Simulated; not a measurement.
NaOH (started from an entry of an open crystallographic database) with hydrogen sites as listed at its r2SCAN+rVV10 geometry, run at 4 levels of theory. Calculated for a static, non-magnetic cell.

The LDA input:
```yaml
crystal:
  lattice:
    - [3.3258214344, 0.0, 0.0843466583]
    - [0.0, 3.469105089, 0.0]
    - [-1.1332924798, 0.0, 5.0142121471]
  atoms:
    - { symbol: Na, position: [0.6919727343, 0.75, 0.8011225475] }
    - { symbol: Na, position: [0.3080272657, 0.25, 0.1988774525] }
    - { symbol: H, position: [1.0070899285, 0.75, 0.4131261188] }
    - { symbol: H, position: [-0.0070899285, 0.25, 0.5868738812] }
    - { symbol: O, position: [0.7914431453, 0.75, 0.2580141033] }
    - { symbol: O, position: [0.2085568547, 0.25, 0.7419858967] }
kpoints:
  mp_grid: { grid: [8, 8, 6] }
  band_path:
    path:
      - [0.0, 0.0, 0.0]
      - [0.0, 0.5, 0.0]
      - [0.0, 0.5, 0.5]
      - [0.0, 0.0, 0.5]
      - [-0.5, 0.0, 0.5]
      - [-0.5, 0.5, 0.5]
      - [-0.5, 0.5, 0.0]
      - [-0.5, 0.0, 0.0]
    npoints: 1
hamiltonian:
  xc: lda
scf:
  occupations: { method: fixed }
  n_extra_bands: 5
output:
  forces: true
  stress: true
  eigenvalues: true
  write_density: true
  write_potential: true
  elf: true
  volumetric_format: npy
```

Main results, then, where recorded, the levels near the gap in eV from the Fermi energy (columns number the bands from 0), one row a point of the path (Γ, Z, D, B, A, E, C₂, Y₂):
```
Crystal: 6 atoms, lattice volume = 58.184 Å³
Symmetry: 4 space group operations
Space group: P21/m (ITA 11)
```
```
Basis set: ecut = 420 eV, 1131 PW (Γ)
k-points: 130 of 384
SCF converged after 7 iterations
Free energy (F): -4078.024306 eV
Fermi energy:    2.152491 eV
--- Forces (eV/Å), atoms counted from 1 ---
  atom   1  Na    -0.05803      0.00000      0.07756
  atom   2  Na      0.05803      0.00000    -0.07756
  atom   3  H       0.36039      0.00000      0.56090
  atom   4  H     -0.36039      0.00000    -0.56090
  atom   5  O     -0.36842      0.00000    -0.51512
  atom   6  O       0.36842      0.00000      0.51512
--- Stress (GPa, compression-positive) ---
       -1.045437       0.000000       1.186732
        0.000000      -2.569905       0.000000
        1.186734       0.000000       0.143976
  P = ⅓ Tr σ = -1.1571 GPa (-11.571 kbar)
```
```tsv
band_13	band_14	band_15	band_16	band_17	band_18
-0.557	-0.201	0.000	3.358	8.774	9.581
-1.704	-0.357	-0.357	7.020	7.020	9.970
-1.453	-0.237	-0.237	6.714	6.714	9.611
-0.576	-0.430	-0.209	5.044	6.612	9.658
-0.748	-0.596	-0.115	6.509	7.110	9.091
-1.385	-0.975	-0.975	8.653	8.653	10.018
-1.079	-1.035	-1.035	8.179	8.179	9.094
-1.333	-0.550	-0.164	6.870	7.583	9.299
```

LDA gives a direct gap of 3.36 eV at Γ.

Q: Another run on the same cell gave
```
Basis set: ecut = 500 eV, 1469 PW (Γ)
k-points: 130 of 384
SCF converged after 6 iterations
Free energy (F): -4149.672531 eV
Fermi energy:    2.058354 eV
--- Forces (eV/Å), atoms counted from 1 ---
  atom   1  Na    -0.00038      0.00000    -0.00033
  atom   2  Na      0.00038      0.00000      0.00033
  atom   3  H     -0.03221      0.00000    -0.04559
  atom   4  H       0.03221      0.00000      0.04559
  atom   5  O       0.03251      0.00000      0.04359
  atom   6  O     -0.03251      0.00000    -0.04359
--- Stress (GPa, compression-positive) ---
        0.691768       0.000000      -0.150296
        0.000000       0.790227       0.000000
       -0.150321       0.000000       0.583650
  P = ⅓ Tr σ = 0.6885 GPa (6.885 kbar)
```
```tsv
band_13	band_14	band_15	band_16	band_17	band_18
-0.547	-0.204	0.000	4.297	9.839	10.714
-1.597	-0.357	-0.357	7.969	7.969	11.089
-1.395	-0.241	-0.241	7.675	7.675	10.767
-0.558	-0.405	-0.203	6.032	7.590	10.654
-0.740	-0.583	-0.113	7.473	8.053	10.202
-1.337	-0.936	-0.936	9.625	9.625	11.149
-1.055	-1.001	-1.001	9.129	9.129	10.343
-1.286	-0.538	-0.161	7.932	8.533	10.343
```
Which level of theory and mesh gave it?

A: It is r2SCAN, on 8×8×6; the blocks that differ from the first input, but for the band path:
```yaml
hamiltonian:
  xc: r2scan
```
r2SCAN gives a direct gap of 4.30 eV at Γ. With the atoms held, the mean pressure is +0.69 GPa (compression positive).

DDH-PBE0. Against the first input these blocks differ (the band path and keys that only write files left aside):
```yaml
crystal:
  # lattice and atoms as above
  host: atoms
kpoints:
  mp_grid: { grid: [4, 4, 4] }
hamiltonian:
  xc:
    exchange: pbe
    correlation: pbe
    exx: { coeff: inverse_dielectric }
```

```
ε∞ on k-mesh 4×4×2 of a primitive cell: xx 2.3646, yy 2.5161, zz 2.3962; 3/Tr ε∞, of that cell with its empty space = 0.4122693420651916
Basis set: ecut = 420 eV, 1131 PW (Γ)
k-points: 30 of 64
Exchange kernel: α = 0.4123, full range, Wigner–Seitz truncation, v(0) = 8098.0939 eV·Å³, q-mesh 4×4×4
hybrid outer 1: dexx = +4.356e-2 eV, tail = 1.94e-4 eV
hybrid outer 2: dexx = +3.608e-6 eV, tail = 1.58e-7 eV, Δε = 7.00e-3 eV, ΔF = 5.66e-3 eV/Å
hybrid outer 3: dexx = +5.347e-9 eV, tail = 4.86e-9 eV, Δε = 1.27e-4 eV, ΔF = 3.26e-4 eV/Å
hybrid SCF converged: 3 outer / 14 inner (+2 warm-up)
Free energy (F): -4143.186989 eV
Fermi energy:    -0.322483 eV
--- Forces (eV/Å), atoms counted from 1 ---
  atom   1  Na    -0.02567      0.00000      0.04553
  atom   2  Na      0.02567      0.00000    -0.04553
  atom   3  H     -0.34980      0.00000    -0.49940
  atom   4  H       0.34980      0.00000      0.49940
  atom   5  O       0.32687      0.00000      0.48496
  atom   6  O     -0.32687      0.00000    -0.48496
--- Stress (GPa, compression-positive) ---
       -0.376296       0.000000      -1.530500
        0.000000       0.451481       0.000000
       -1.530501       0.000000      -1.239461
  P = ⅓ Tr σ = -0.3881 GPa (-3.881 kbar)
```
```tsv
band_13	band_14	band_15	band_16	band_17	band_18
-0.601	-0.215	0.000	7.795	13.385	14.423
-1.729	-0.396	-0.396	11.675	11.675	14.754
-1.501	-0.272	-0.272	11.330	11.330	14.515
-0.625	-0.426	-0.234	9.632	11.179	14.359
-0.825	-0.665	-0.134	11.211	11.573	13.900
-1.482	-1.025	-1.025	13.389	13.389	14.783
-1.168	-1.104	-1.104	12.791	12.791	13.916
-1.383	-0.614	-0.189	11.681	12.121	14.014
```

The DDH-PBE0 gap is direct at Γ: 7.80 eV. With the atoms held, the mean pressure is -0.4 GPa (compression positive). (The program warns that its thresholds are loose for a hybrid's stress.)

Q: Another run on the same cell gave
```
Basis set: ecut = 420 eV, 1131 PW (Γ)
k-points: 30 of 64
hybrid outer 1: dexx = +4.668e-1 eV, tail = 5.05e-3 eV
hybrid outer 2: dexx = +2.355e-4 eV, tail = 2.67e-5 eV, Δε = 4.51e-2 eV, ΔF = 8.35e-2 eV/Å
hybrid outer 3: dexx = +2.267e-6 eV, tail = 1.31e-7 eV, Δε = 1.90e-3 eV, ΔF = 2.28e-3 eV/Å
hybrid outer 4: dexx = +1.041e-8 eV, tail = 9.23e-9 eV, Δε = 1.06e-4 eV, ΔF = 3.63e-4 eV/Å
hybrid SCF converged: 4 outer / 22 inner (+2 warm-up)
Free energy (F): -4106.902312 eV
Fermi energy:    -3.405914 eV
--- Forces (eV/Å), atoms counted from 1 ---
  atom   1  Na    -0.01321      0.00000      0.07512
  atom   2  Na      0.01321      0.00000    -0.07512
  atom   3  H     -0.89141      0.00000    -1.32933
  atom   4  H       0.89141      0.00000      1.32933
  atom   5  O       0.85176      0.00000      1.21883
  atom   6  O     -0.85176      0.00000    -1.21883
--- Stress (GPa, compression-positive) ---
       -0.220927       0.000000      -3.545296
        0.000000       2.464299       0.000000
       -3.545295       0.000000      -2.369017
  P = ⅓ Tr σ = -0.0419 GPa (-0.419 kbar)
```
```tsv
band_13	band_14	band_15	band_16	band_17	band_18
-0.603	-0.210	0.000	14.199	19.868	21.053
-1.758	-0.405	-0.405	18.264	18.264	21.329
-1.517	-0.284	-0.284	17.843	17.843	21.286
-0.628	-0.395	-0.260	16.205	17.641	20.998
-0.890	-0.739	-0.150	17.862	17.892	20.569
-1.575	-1.062	-1.062	19.978	19.978	21.297
-1.251	-1.145	-1.145	19.191	19.191	20.637
-1.405	-0.678	-0.214	18.450	18.528	20.538
```
Which level of theory and mesh gave it?

A: It is Hartree-Fock, judged by the exchange loop and the size of the gap (a near hybrid could fit too), on 4×4×4; the blocks that differ from the first input, but for the band path:
```yaml
kpoints:
  mp_grid: { grid: [4, 4, 4] }
hamiltonian:
  xc: hf
```
With Hartree-Fock the gap is 14.20 eV and direct, at Γ. The mean stress is close to zero (0.0 GPa). (The program warns that its thresholds are loose for a hybrid's stress.)

The hybrids run on coarser meshes, which limits their stresses and small splittings of levels.

Totals of different functionals can't be compared.

Time and hardware: 8 timed runs behind this (inputs of 6 atoms) took 3.7 to 54 s of wall time each (median 31 s), on 2 threads of AMD EPYC 7R13 (Zen 3), plus one NVIDIA H100 GPU for 3 of the runs. Among them: LDA single point, 3.7 s on 2 threads; PBE band structure, 3.8 s on 2 threads; r2SCAN single point, 8.8 s on 2 threads; r2SCAN+rVV10 relaxation, 54 s on 2 threads. Launch command of the longest: `dft run input.yaml --threads 2 --pin off --max-ram 29491MiB --backend cpu --events-out ev --progress --plain --runs-dir out`. This isn't a like-for-like benchmark. The machines were shared, so the times are rough. The program was a development build.
